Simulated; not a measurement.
**CuCl: one cell, many SCF starts**

Is CuCl magnetic at this level, in which order, and do all starts find it? Single-point runs from several starts follow. The cell (4 atoms) is CuCl in its deposited structure (space group F-43m, primitive cell doubled). Source: COD entry 9008842.

The COD entry's cell or inner coordinates are ideal or old and differ from later refinements, so a difference from it is no clean test against experiment.

Program: an electronic-structure code. Level of theory: DFT PBE+U, PAW, plane waves, scalar-relativistic; U − J = 2.6 eV on Cu d. These are calculated values, not measurements.

## (1) Starting point

The structure is cubic, space group F-43m (No. 216). Conventional cell: a = 5.406 Å, b = 5.406 Å, c = 5.406 Å, α = 90.00°, β = 90.00°, γ = 90.00°. Cu (site symmetry -43m) has 4 Cl at 2.34 Å as nearest neighbours. Cl (site symmetry -43m) is surrounded by 4 Cu at 2.34 Å.

As a file:

```
Cu Cl
1.0
     0.00000    2.70285    2.70285
     2.70285    0.00000    2.70285
     5.40570    5.40570    0.00000
Cu Cl
2 2
Direct
  0.00000 0.00000 0.00000
  0.00000 0.00000 0.50000
  0.75000 0.75000 0.37500
  0.75000 0.75000 0.87500
```

Labels such as Cl4 number the atoms in the order of the input file.

First come: parallel moments, plain SCF; opposed moments +-, plain SCF; no spin polarisation; spin on, no moments given (the program may seed its own), plain SCF. Further starts follow from what these give.

A plain SCF has the search for lower states switched off and ends at the first converged state. 

Site moments are integrals over atomic spheres and don't add up to the total.

## (2) Parallel moments, plain SCF

input.yaml

```yaml
crystal:
  lattice:
    - [0.0, 2.70285, 2.70285]
    - [2.70285, 0.0, 2.70285]
    - [5.4057, 5.4057, 0.0]
  atoms:
    - { symbol: Cu, position: [0.0, 0.0, 0.0], spin: 1.0 }
    - { symbol: Cu, position: [0.0, 0.0, 0.5], spin: 1.0 }
    - { symbol: Cl, position: [0.75, 0.75, 0.375] }
    - { symbol: Cl, position: [0.75, 0.75, 0.875] }
magnetization:
  spin_polarized: true
hamiltonian:
  xc: pbe
  pseudopotentials: { kind: paw }
  hubbard: { sites: [{ species: Cu, l: d, u_eff: 2.6 }] }
basis:
  ecutwfc: 420
kpoints:
  mp_grid: { grid: [7, 7, 4] }
scf:
  occupations: { method: fermi_dirac, width: 0.05 }
  lower_state_search: "off"
output:
  forces: true
  stress: true
```

Standard output (excerpt; [...] marks lines left out):

```text
Warning: crystal.symmetry: narrowed to the stabiliser of the k-point mesh — unitary ops 12 → 4; excluded 8 operations that carry a point of the 7×7×4 mesh (shift [0, 0, 0]) off the mesh (the run samples exactly the mesh kpoints.mp_grid names, as under crystal.symmetry.detect: false, and [...]
Cu: projections on atomic orbitals take those of the free atom [Ne] 3s2 3p6 3d10 4s1, of charge +0.00 (hamiltonian.pseudopotentials.projection_atoms); the dataset's partial waves leave at most 2.0e-6 of an orbital's norm unspanned inside its sphere
Cl: projections on atomic orbitals take those of the free atom [Ne] 3s2 3p5, of charge +0.00 (hamiltonian.pseudopotentials.projection_atoms); the dataset's partial waves leave at most 2.1e-7 of an orbital's norm unspanned inside its sphere
[...]
Pseudopotentials: kind: paw
Pseudopotential: Cu, paw, valence charge 19, recommended cutoff 420 eV (normal), Cu.paw
Pseudopotential: Cl, paw, valence charge 7, recommended cutoff 420 eV (normal), Cl.paw
Functional definition: PBE
[...]
Crystal: 4 atoms, lattice volume = 78.982 Å³
Basis set: ecut = 420 eV, 1527 PW (Γ), exchange–correlation on 54×54×108 points (8 copies of the dense FFT grid, shifted against one another)
Bands: 33, of which v1, the nominal top of the filled ones, is band 26 counted from 1 (25 counted from 0)
Symmetry: 4 space group operations
k-points: 60 of 196 (time reversal used)
[...]
Starting moments: Σ|m| = 2 μB on 2 of 4 sites
[...]
SCF iter   1: F=—  HF=-15411.866668 eV  |F-HF|=—  |Δ(HF+E_count)|=         —  Δρ=1.19e-1 (↑3.62e-2 ↓1.19e-1)  dr2=6.15e0  dr2_m=4.03e0  M=0.000 μB ∫|m|=0.190 μB  β_m=0.30  ethr=3.10e-3  ⟨swp⟩=6.7  Hψ=15893  notcnv=0
[...]
spin=Collinear: Resta preconditioning applied to the charge; magnetization (m = ρ↑ − ρ↓) channel mixes plain (no charge-response kernel on spin).
[...]
spin-set hold released at iteration 7 (site moments contracting): the magnetisation degrees of freedom join the quasi-Newton model from the next iteration; the mixer history was flushed
[...]
SCF iter  14: F=-15410.650056 eV  HF=-15410.650055 eV  |F-HF|=1.05e-8  |Δ(HF+E_count)|=   9.47e-8  Δρ=1.26e-6 (↑1.22e-6 ↓1.26e-6)  dr2=5.58e-9  dr2_m=2.59e-11  M=-0.000 μB ∫|m|=0.000 μB  ethr=1.08e-10  ⟨swp⟩=2.0  Hψ=12207  notcnv=0
WARN: the starting moments were not kept: the SCF closed with an absolute magnetisation of 5.5e-6 μB, where they sum to 2 μB in size (2 sites). That is at most 0.1 of that sum. Measured as dr2_m measures the in/out step, that magnetisation stands 2.9e-12 eV from none, at or under the [...]
SCF converged after 14 iterations
Magnetization: -0.0000 μB (26.0000 up, 26.0000 down)
Absolute magnetization: 0.0000 μB (∫|ρ↑−ρ↓|, with the PAW one-centre terms)
Spin contamination: 0.0000 ħ² per cell (⟨S²⟩ above its minimum at these occupations)
Per-site moments (μB) at R_I (Å): [(-2.9301470994440076e-8, 0.9655539145802426), (-2.9301470978164774e-8, 0.9655539145802426), (8.947629734904809e-7, 0.9655539145802426), (8.947629734952939e-7, 0.9655539145802426)]
Free energy (F): -15410.650056 eV
[...]
E sigma→0 (E₀):  -15410.650055 eV
Entropy (-TS):   -0.000000 eV (-0.000 meV/atom)
Fermi energy:    7.378694 eV
[...]
--- Forces (eV/Å), atoms counted from 1 ---
  atom   1  Cu     0.00005707     0.00005707    -0.00003928
  atom   2  Cu     0.00005707     0.00005707    -0.00003928
  atom   3  Cl    -0.00005706    -0.00005706     0.00003927
  atom   4  Cl    -0.00005706    -0.00005706     0.00003927
[...]
--- Stress (GPa, compression-positive) ---
        1.393009      -0.000318       0.000495
       -0.000318       1.393009       0.000495
        0.000495       0.000495       1.392991
  P = ⅓ Tr σ = 1.3930 GPa (13.930 kbar)
Occupation matrices written to <dir>
```

It took 20 s on 2 threads of an Arm CPU, shared host; peak memory 0.52 GiB.

End: non-magnetic, a gap of 1.30 eV on the k-mesh.

## (3) Opposed moments +-, plain SCF

input.yaml: that of step 2 with these lines changed.

```diff
@@ -7,3 +7,3 @@
     - { symbol: Cu, position: [0.0, 0.0, 0.0], spin: 1.0 }
-    - { symbol: Cu, position: [0.0, 0.0, 0.5], spin: 1.0 }
+    - { symbol: Cu, position: [0.0, 0.0, 0.5], spin: -1.0 }
     - { symbol: Cl, position: [0.75, 0.75, 0.375] }
```

Standard output (excerpt; [...] marks lines left out):

```text
Warning: crystal.symmetry: narrowed to the stabiliser of the k-point mesh — unitary ops 6 → 2, anti-unitary 6 → 2; excluded 8 operations that carry a point of the 7×7×4 mesh (shift [0, 0, 0]) off the mesh (the run samples exactly the mesh kpoints.mp_grid names, as under [...]
[... 14 lines as in an earlier run ...]
Symmetry: 2 space group operations
[... 7 lines as in an earlier run ...]
Starting moments: Σ|m| = 2 μB on 2 of 4 sites
[... 2 lines as in an earlier run ...]
spin-down is spin-up translated by (0, 0, 0.5): one eigenproblem is solved per k-point and the antiferromagnetic symmetry of the starting moments is kept exactly by this SCF (crystal.symmetry.spin_inversion_symmetry: false solves both channels; [...]
SCF iter   1: F=—  HF=-15411.868558 eV  |F-HF|=—  |Δ(HF+E_count)|=         —  Δρ=8.80e-2 (↑8.80e-2 ↓8.80e-2)  dr2=6.14e0  dr2_m=4.01e0  M=0.000 μB ∫|m|=0.159 μB  β_m=0.30  ethr=3.10e-3  ⟨swp⟩=5.9  Hψ=7843  notcnv=0
[...]
[... 1 line as in an earlier run ...]
[...]
spin-set hold released at iteration 7 (site moments contracting): the magnetisation degrees of freedom join the quasi-Newton model from the next iteration; the mixer history was flushed
[...]
SCF iter  15: F=-15410.650056 eV  HF=-15410.650056 eV  |F-HF|=1.91e-10  |Δ(HF+E_count)|=   1.12e-8  Δρ=1.99e-7 (↑1.99e-7 ↓1.99e-7)  dr2=1.35e-10  dr2_m=1.15e-11  M=0.000 μB ∫|m|=0.000 μB  ethr=1.27e-11  ⟨swp⟩=1.0  Hψ=5126  notcnv=0
WARN: the starting moments were not kept: the SCF closed with an absolute magnetisation of 3.0e-6 μB, where they sum to 2 μB in size (2 sites). That is at most 0.1 of that sum. Measured as dr2_m measures the in/out step, that magnetisation stands 1.4e-12 eV from none, at or under the [...]
SCF converged after 15 iterations
Magnetization: 0.0000 μB (26.0000 up, 26.0000 down)
Absolute magnetization: 0.0000 μB (∫|ρ↑−ρ↓|, with the PAW one-centre terms)
Spin contamination: 0.0000 ħ² per cell (⟨S²⟩ above its minimum at these occupations)
Per-site moments (μB) at R_I (Å): [(-1.987233936377734e-7, 0.9655539145802426), (1.9872339363777335e-7, 0.9655539145802426), (2.9153108597845994e-7, 0.9655539145802426), (-2.9153108597845994e-7, 0.9655539145802426)]
Free energy (F): -15410.650056 eV
[...]
E sigma→0 (E₀):  -15410.650055 eV
Entropy (-TS):   -0.000000 eV (-0.000 meV/atom)
Fermi energy:    7.378721 eV
[... 28 lines left out: energy terms, forces, stress ...]
Occupation matrices written to <dir>
```

Run time: 12 s. Hardware: 2 threads of an Arm CPU, shared host; peak memory 0.52 GiB.

This is the state of step 2 again (non-magnetic), after 15 iterations.

## (4) No spin polarisation

input.yaml: that of step 3 with these lines changed.

```diff
@@ -6,8 +6,6 @@
   atoms:
-    - { symbol: Cu, position: [0.0, 0.0, 0.0], spin: 1.0 }
-    - { symbol: Cu, position: [0.0, 0.0, 0.5], spin: -1.0 }
+    - { symbol: Cu, position: [0.0, 0.0, 0.0] }
+    - { symbol: Cu, position: [0.0, 0.0, 0.5] }
     - { symbol: Cl, position: [0.75, 0.75, 0.375] }
     - { symbol: Cl, position: [0.75, 0.75, 0.875] }
-magnetization:
-  spin_polarized: true
 hamiltonian:
```

Standard output (excerpt; [...] marks lines left out):

```text
[... 14 lines as in an earlier run ...]
Bands: 30, of which v1, the nominal top of the filled ones, is band 26 counted from 1 (25 counted from 0)
[... 7 lines as in an earlier run ...]
[...]
[... 2 lines as in an earlier run ...]
SCF iter   1: F=—  HF=-15412.445312 eV  |F-HF|=—  |Δ(HF+E_count)|=         —  Δρ=9.44e-2  dr2=6.19e0  ethr=3.10e-3  ⟨swp⟩=5.3  Hψ=6829  notcnv=0
[...]
SCF iter  10: F=-15410.650056 eV  HF=-15410.650056 eV  |F-HF|=3.83e-9  |Δ(HF+E_count)|=   1.14e-7  Δρ=1.48e-6  dr2=2.68e-9  ethr=1.92e-10  ⟨swp⟩=4.0  Hψ=6227  notcnv=0
[...]
SCF converged after 10 iterations
Free energy (F): -15410.650056 eV
[...]
E sigma→0 (E₀):  -15410.650055 eV
Entropy (-TS):   -0.000000 eV (-0.000 meV/atom)
Fermi energy:    7.378759 eV
[... 28 lines left out: energy terms, forces, stress ...]
Occupation matrices written to <dir>
```

Wall time 7.6 s (2 threads of an Arm CPU, shared host); peak memory 0.43 GiB.

This is the state of step 2 again (non-magnetic), after 10 iterations.

## (5) Spin on, no moments given (the program may seed its own), plain SCF

input.yaml: that of step 4 with these lines changed.

```diff
@@ -24 +24,3 @@
   stress: true
+magnetization:
+  spin_polarized: true
```

Standard output (excerpt; [...] marks lines left out):

```text
Warning: crystal.symmetry: narrowed to the stabiliser of the k-point mesh — unitary ops 12 → 4, anti-unitary 12 → 4; excluded 16 operations that carry a point of the 7×7×4 mesh (shift [0, 0, 0]) off the mesh (the run samples exactly the mesh kpoints.mp_grid names, as under [...]
[... 13 lines as in an earlier run ...]
Bands: 32, of which v1, the nominal top of the filled ones, is band 26 counted from 1 (25 counted from 0)
[... 10 lines as in an earlier run ...]
SCF iter   1: F=—  HF=-15412.445999 eV  |F-HF|=—  |Δ(HF+E_count)|=         —  Δρ=4.72e-2 (↑4.72e-2 ↓4.72e-2)  dr2=6.20e0  dr2_m=0.00e0  M=0.000 μB ∫|m|=0.000 μB  β_m=0.30  ethr=3.10e-3  ⟨swp⟩=5.6  Hψ=7481  notcnv=0
[...]
[... 1 line as in an earlier run ...]
[...]
SCF iter  12: F=-15410.650056 eV  HF=-15410.650055 eV  |F-HF|=2.40e-8  |Δ(HF+E_count)|=   9.92e-7  Δρ=1.36e-6 (↑1.36e-6 ↓1.36e-6)  dr2=8.00e-9  dr2_m=0.00e0  M=0.000 μB ∫|m|=0.000 μB  ethr=1.92e-10  ⟨swp⟩=4.0  Hψ=6119  notcnv=0
[...]
SCF converged after 12 iterations
Magnetization: 0.0000 μB (26.0000 up, 26.0000 down)
Absolute magnetization: 0.0000 μB (∫|ρ↑−ρ↓|)
Spin contamination: 0.0000 ħ² per cell (⟨S²⟩ above its minimum at these occupations)
Per-site moments (μB) at R_I (Å): [(0.0, 0.9655539145802426), (0.0, 0.9655539145802426), (0.0, 0.9655539145802426), (0.0, 0.9655539145802426)]
Free energy (F): -15410.650056 eV
[...]
E sigma→0 (E₀):  -15410.650055 eV
Entropy (-TS):   -0.000000 eV (-0.000 meV/atom)
Fermi energy:    7.378758 eV
[... 28 lines left out: energy terms, forces, stress ...]
Occupation matrices written to <dir>
```

It took 10 s on 2 threads of an Arm CPU, shared host; peak memory 0.52 GiB.

This is the state of step 2 again (non-magnetic), after 12 iterations.

## (6) Parallel moments scaled by 0.2, plain SCF

input.yaml: that of step 5 with these lines changed.

```diff
@@ -6,6 +6,8 @@
   atoms:
-    - { symbol: Cu, position: [0.0, 0.0, 0.0] }
-    - { symbol: Cu, position: [0.0, 0.0, 0.5] }
+    - { symbol: Cu, position: [0.0, 0.0, 0.0], spin: 0.2 }
+    - { symbol: Cu, position: [0.0, 0.0, 0.5], spin: 0.2 }
     - { symbol: Cl, position: [0.75, 0.75, 0.375] }
     - { symbol: Cl, position: [0.75, 0.75, 0.875] }
+magnetization:
+  spin_polarized: true
 hamiltonian:
@@ -24,3 +26 @@
   stress: true
-magnetization:
-  spin_polarized: true
```

Standard output (excerpt; [...] marks lines left out):

```text
[... 23 lines as in an earlier run ...]
Starting moments: Σ|m| = 0.4 μB on 2 of 4 sites
[... 2 lines as in an earlier run ...]
SCF iter   1: F=—  HF=-15412.424295 eV  |F-HF|=—  |Δ(HF+E_count)|=         —  Δρ=6.13e-2 (↑3.40e-2 ↓6.13e-2)  dr2=6.19e0  dr2_m=1.61e-1  M=0.000 μB ∫|m|=0.038 μB  β_m=0.30  ethr=3.10e-3  ⟨swp⟩=6.1  Hψ=14985  notcnv=0
[...]
[... 1 line as in an earlier run ...]
[...]
spin-set hold released at iteration 7 (site moments contracting): the magnetisation degrees of freedom join the quasi-Newton model from the next iteration; the mixer history was flushed
[...]
SCF iter  14: F=-15410.650056 eV  HF=-15410.650055 eV  |F-HF|=4.18e-9  |Δ(HF+E_count)|=   1.45e-7  Δρ=1.09e-6 (↑1.05e-6 ↓1.09e-6)  dr2=4.25e-9  dr2_m=3.88e-11  M=-0.000 μB ∫|m|=0.000 μB  ethr=1.50e-10  ⟨swp⟩=2.0  Hψ=12530  notcnv=0
WARN: the starting moments were not kept: the SCF closed with an absolute magnetisation of 1.1e-6 μB, where they sum to 0.4 μB in size (2 sites). That is at most 0.1 of that sum. Measured as dr2_m measures the in/out step, that magnetisation stands 1.2e-13 eV from none, at or under the [...]
SCF converged after 14 iterations
Magnetization: -0.0000 μB (26.0000 up, 26.0000 down)
Absolute magnetization: 0.0000 μB (∫|ρ↑−ρ↓|, with the PAW one-centre terms)
Spin contamination: 0.0000 ħ² per cell (⟨S²⟩ above its minimum at these occupations)
Per-site moments (μB) at R_I (Å): [(-7.967917648652901e-8, 0.9655539145802426), (-7.967917646154044e-8, 0.9655539145802426), (-1.4798280897448885e-7, 0.9655539145802426), (-1.4798280897227317e-7, 0.9655539145802426)]
Free energy (F): -15410.650056 eV
[...]
E sigma→0 (E₀):  -15410.650055 eV
Entropy (-TS):   -0.000000 eV (-0.000 meV/atom)
Fermi energy:    7.378699 eV
[... 28 lines left out: energy terms, forces, stress ...]
Occupation matrices written to <dir>
```

Wall time 19 s (2 threads of an Arm CPU, shared host); peak memory 0.52 GiB.

The run ends in the same state as step 2 (non-magnetic); it took 14 iterations.

## (7) Moments +- scaled by 0.4, plain SCF

input.yaml: that of step 6 with these lines changed.

```diff
@@ -6,4 +6,4 @@
   atoms:
-    - { symbol: Cu, position: [0.0, 0.0, 0.0], spin: 0.2 }
-    - { symbol: Cu, position: [0.0, 0.0, 0.5], spin: 0.2 }
+    - { symbol: Cu, position: [0.0, 0.0, 0.0], spin: 0.4 }
+    - { symbol: Cu, position: [0.0, 0.0, 0.5], spin: -0.4 }
     - { symbol: Cl, position: [0.75, 0.75, 0.375] }
```

Standard output (excerpt; [...] marks lines left out):

```text
[... 23 lines as in an earlier run ...]
Starting moments: Σ|m| = 0.8 μB on 2 of 4 sites
[... 3 lines as in an earlier run ...]
SCF iter   1: F=—  HF=-15412.355765 eV  |F-HF|=—  |Δ(HF+E_count)|=         —  Δρ=5.58e-2 (↑5.58e-2 ↓5.58e-2)  dr2=6.19e0  dr2_m=6.42e-1  M=0.000 μB ∫|m|=0.063 μB  β_m=0.30  ethr=3.10e-3  ⟨swp⟩=5.6  Hψ=7448  notcnv=0
[...]
[... 1 line as in an earlier run ...]
[...]
spin-set hold released at iteration 7 (site moments contracting): the magnetisation degrees of freedom join the quasi-Newton model from the next iteration; the mixer history was flushed
[...]
SCF iter  14: F=-15410.650056 eV  HF=-15410.650055 eV  |F-HF|=8.41e-9  |Δ(HF+E_count)|=   1.50e-7  Δρ=1.06e-6 (↑1.06e-6 ↓1.06e-6)  dr2=5.17e-9  dr2_m=1.10e-11  M=0.000 μB ∫|m|=0.000 μB  ethr=1.47e-10  ⟨swp⟩=2.0  Hψ=6071  notcnv=0
WARN: the starting moments were not kept: the SCF closed with an absolute magnetisation of 1.7e-6 μB, where they sum to 0.8 μB in size (2 sites). That is at most 0.1 of that sum. Measured as dr2_m measures the in/out step, that magnetisation stands 6.4e-13 eV from none, at or under the [...]
SCF converged after 14 iterations
Magnetization: 0.0000 μB (26.0000 up, 26.0000 down)
Absolute magnetization: 0.0000 μB (∫|ρ↑−ρ↓|, with the PAW one-centre terms)
Spin contamination: 0.0000 ħ² per cell (⟨S²⟩ above its minimum at these occupations)
Per-site moments (μB) at R_I (Å): [(4.8950706036931356e-8, 0.9655539145802426), (-4.8950706036931316e-8, 0.9655539145802426), (-7.135416420577451e-8, 0.9655539145802426), (7.135416420577456e-8, 0.9655539145802426)]
Free energy (F): -15410.650056 eV
[...]
E sigma→0 (E₀):  -15410.650055 eV
Entropy (-TS):   -0.000000 eV (-0.000 meV/atom)
Fermi energy:    7.378690 eV
[... 28 lines left out: energy terms, forces, stress ...]
Occupation matrices written to <dir>
```

It took 11 s on 2 threads of an Arm CPU, shared host; peak memory 0.51 GiB.

This is the state of step 2 again (non-magnetic), after 14 iterations.

## (8) A moment on one site alone, plain SCF

input.yaml: that of step 7 with these lines changed.

```diff
@@ -6,4 +6,4 @@
   atoms:
-    - { symbol: Cu, position: [0.0, 0.0, 0.0], spin: 0.4 }
-    - { symbol: Cu, position: [0.0, 0.0, 0.5], spin: -0.4 }
+    - { symbol: Cu, position: [0.0, 0.0, 0.0] }
+    - { symbol: Cu, position: [0.0, 0.0, 0.5], spin: 1.0 }
     - { symbol: Cl, position: [0.75, 0.75, 0.375] }
```

Standard output (excerpt; [...] marks lines left out):

```text
Warning: crystal.symmetry: narrowed to the stabiliser of the k-point mesh — unitary ops 6 → 2; excluded 4 operations that carry a point of the 7×7×4 mesh (shift [0, 0, 0]) off the mesh (the run samples exactly the mesh kpoints.mp_grid names, as under crystal.symmetry.detect: false, and [...]
[... 22 lines as in an earlier run ...]
Starting moments: Σ|m| = 1 μB on 1 of 4 sites
[... 2 lines as in an earlier run ...]
SCF iter   1: F=—  HF=-15412.156743 eV  |F-HF|=—  |Δ(HF+E_count)|=         —  Δρ=9.07e-2 (↑4.20e-2 ↓9.07e-2)  dr2=6.17e0  dr2_m=2.01e0  M=0.000 μB ∫|m|=0.097 μB  β_m=0.30  ethr=3.10e-3  ⟨swp⟩=6.1  Hψ=14905  notcnv=0
[...]
[... 1 line as in an earlier run ...]
[...]
spin-set hold released at iteration 7 (site moments contracting): the magnetisation degrees of freedom join the quasi-Newton model from the next iteration; the mixer history was flushed
[...]
SCF iter  16: F=-15410.650056 eV  HF=-15410.650056 eV  |F-HF|=1.31e-10  |Δ(HF+E_count)|=   8.14e-9  Δρ=2.87e-7 (↑2.87e-7 ↓2.35e-7)  dr2=7.61e-11  dr2_m=3.52e-11  M=0.000 μB ∫|m|=0.000 μB  ethr=6.65e-12  ⟨swp⟩=1.0  Hψ=10077  notcnv=0
WARN: the starting moments were not kept: the SCF closed with an absolute magnetisation of 6.7e-6 μB, where they sum to 1 μB in size (1 site). That is at most 0.1 of that sum. Measured as dr2_m measures the in/out step, that magnetisation stands 1.1e-11 eV from none, at or under the [...]
SCF converged after 16 iterations
Magnetization: 0.0000 μB (26.0000 up, 26.0000 down)
Absolute magnetization: 0.0000 μB (∫|ρ↑−ρ↓|, with the PAW one-centre terms)
Spin contamination: 0.0000 ħ² per cell (⟨S²⟩ above its minimum at these occupations)
Per-site moments (μB) at R_I (Å): [(5.069788327901323e-9, 0.9655539145802426), (-5.731505094841823e-7, 0.9655539145802426), (-1.2637348359589676e-6, 0.9655539145802426), (-3.2194002051345496e-7, 0.9655539145802426)]
Free energy (F): -15410.650056 eV
[...]
E sigma→0 (E₀):  -15410.650055 eV
Entropy (-TS):   -0.000000 eV (-0.000 meV/atom)
Fermi energy:    7.378725 eV
[... 28 lines left out: energy terms, forces, stress ...]
Occupation matrices written to <dir>
```

It took 22 s on 2 threads of an Arm CPU, shared host; peak memory 0.53 GiB.

Nothing new: the 16 iterations lead to the state found in step 2 (non-magnetic).

## (9) All ends together

```tsv
step	iterations	state	moments of Cu1 Cu2 (μB)	total (μB)	gap (eV)	pressure (GPa)	above lowest (meV/atom)
2	14	1	0.00 0.00	0.00	1.30	1.4	0.0
3	15	1	0.00 0.00	0.00	1.30	1.4	0.0
4	10	1	0.00 0.00	0.00	1.30	1.4	0.0
5	12	1	0.00 0.00	0.00	1.30	1.4	0.0
6	14	1	0.00 0.00	0.00	1.30	1.4	0.0
7	14	1	0.00 0.00	0.00	1.30	1.4	0.0
8	16	1	0.00 0.00	0.00	1.30	1.4	0.0
```

States are numbered from the lowest. Starts by step: 2 parallel moments, plain SCF; 3 opposed moments +-, plain SCF; 4 no spin polarisation; 5 spin on, no moments given (the program may seed its own), plain SCF; 6 parallel moments scaled by 0.2, plain SCF; 7 moments +- scaled by 0.4, plain SCF; 8 a moment on one site alone, plain SCF.

The 7 runs of this session took 1.7 min in all, from 7.6 s to 22 s each.

Decimal logarithm of the largest residual (eV) by iteration, counted through all cycles of a run:

```tsv
iteration	step 2	step 3	step 4	step 5	step 6	step 7	step 8
1	0.8	0.8	0.8	0.8	0.8	0.8	0.8
2	0.3	0.3	-0.2	-0.1	0.0	0.0	0.0
3	0.0	0.0	-0.5	-0.1	-0.7	-0.7	-0.3
4	-0.3	-0.3	-1.6	-0.4	-1.5	-1.1	-0.6
5	-0.6	-0.5	-2.4	-0.8	-1.9	-1.3	-0.9
6	-0.8	-0.8	-2.7	-2.0	-2.2	-1.6	-1.1
8	-1.4	-1.4	-5.2	-2.9	-2.8	-2.2	-1.7
9	-4.3	-5.0	-7.0	-3.6	-4.2	-4.2	-5.0
11	-6.0	-4.8	-	-6.5	-5.3	-5.5	-4.5
12	-6.4	-5.7	-	-8.1	-6.2	-6.5	-6.8
13	-7.2	-6.4	-	-	-7.1	-7.1	-7.0
15	-	-9.9	-	-	-	-	-8.5
16	-	-	-	-	-	-	-10.1
```

## (10) Results

```
                      quantity                    value
               distinct states  1 from 7 converged runs
lowest state from plain starts             non-magnetic
                  total moment         0.00 μB per cell
             gap on the k-mesh                  1.30 eV
                      pressure                  1.4 GPa
                 largest force               0.000 eV/Å
```

The 7 converged runs end in 1 distinct state. Spin polarisation gains nothing here: every starting moment dies out. These are lowest states among those tried, not proven ground states. The mesh has less symmetry than the lattice, which lowers the symmetry of the run.
